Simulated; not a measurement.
Si3N4 (I-43d) from a database of computed structures, relaxed with r2SCAN: the symmetry is I-43d (No. 220, cubic); conventional cell a = 6.443 Å, 9.55 Å³ an atom. Si is surrounded by 4 N at 1.74 Å; N is surrounded by 3 Si at 1.74 Å. The primitive cell holds 14 atoms in 133.72 Å³. No spin polarisation and no zero-point or thermal motion.

Computed values: HSE06 (4×4×4) gives a least gap of 5.52 eV and a least direct gap of 5.72 eV. r2SCAN's ε∞ is 4.37. PBEsol's static dielectric constant, on its own cell and averaged over directions, is 9.6.

(1) What is the density?

(2) At what wavelength does absorption set in by HSE06, excitons left aside?

(3) What refractive index and reflectivity at normal incidence follow, below the gap and above the phonons?

(4) As a gate dielectric 5 nm thick, what equivalent oxide thickness and capacitance would it have, with 3.9 for amorphous SiO₂?

Answers

(1) The cell holds 6 Si, 8 N: M = 6×28.085 + 8×14.007 = 280.57 u in V = 133.72 Å³. ρ = 1.66054 × M/V = 1.66054 × 280.57/133.72 = 3.484 g/cm³, for the static r2SCAN lattice.

(2) λ = 1239.84 eV nm/E: 225 nm for the least gap, where it needs phonons and is weak, and 217 nm for direct transitions. That lies in the ultraviolet, so by this gap the crystal is transparent to visible light.

(3) n = √4.37 = 2.090; R = ((n − 1)/(n + 1))² = (1.090/3.090)² = 12.5 % a face.

(4) EOT = t × 3.9/κ = 5 × 3.9/9.6 = 2.03 nm; C/A = ε₀κ/t = 8.854 × 9.6/5 = 17.0 fF/µm². This takes the ideal crystal's mean κ, without interface layers.

The meshes of the hybrids are coarse, so their gaps aren't converged to the digits shown.

For a response run the program warns that the ground state's bands aren't all converged, so ε∞ carries an extra error.

Cost: 7 timed runs behind this needed 4.3 to 43 s of wall time each (median 16 s), on one NVIDIA H100 GPU, with 2 threads of AMD EPYC 7R13 (Zen 3). Among them: PBE band structure (14 atoms), 4.3 s; PBE relaxation (14 atoms), 7.3 s; r2SCAN relaxation (14 atoms), 11 s; PBEsol relaxation (14 atoms), 16 s; PBEsol phonon run, 41 s; HSE06 single point (14 atoms), 43 s. The times give a sense of scale, and aren't a controlled comparison. The hosts were shared with other jobs. The program was a development build.
